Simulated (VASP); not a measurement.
Fe:

```xyz
1
Lattice="0.0000 1.9417 1.9651 1.4984 0.0000 1.9651 1.4984 1.9417 0.0000" Properties=species:S:1:pos:R:3 pbc="T T T"
Fe    0.0000    0.0000    0.0000
```

* Program: VASP 6.6.1
* Task: single point
* Functional: PBE
* Potentials or basis: VASP PAW PBE potentials, release 64 (Fe)
* Cutoff: 520 eV
* k mesh: 13 × 13 × 13
* Occupations: fermi-dirac, width 0.05 eV
* Spin: collinear spin, ferromagnetic start
* Starting moments: [3.0] μB

On this cell: pressure -1.0 GPa; net moment 2.20 μB per cell; site moments Fe +2.19 μB; band gap on the k mesh none (metal or under the smearing width).

The same run follows on a disturbed copy (cell strained at random at fixed volume):

```
Fe
1.0
     0.02266    1.95064    1.98371
     1.54059    0.03774    1.96369
     1.53438    1.92558    0.04203
Fe
1
Direct
  0.00146 0.98934 0.00323
```

What does the disturbed cell give?

The energy (extrapolated to zero smearing) moves by +14.6 meV/atom; pressure 0.0 GPa; net moment 2.22 μB per cell; site moments Fe +2.22 μB; band gap on the k mesh none (metal or under the smearing width).

Stress tensor (GPa, compression positive):
```
-6.53 -0.86 -1.05
-0.86  4.31 -2.64
-1.05 -2.64  2.09
```

Of two timed runs behind this (PBE single point), the shorter took 93 s of wall time and the longer 5.5 min, on one MPI rank of Intel Xeon Platinum 8375C (Ice Lake). Launch command: `mpirun -np 1 vasp_std > vasp.out`. The hosts were shared with other jobs.
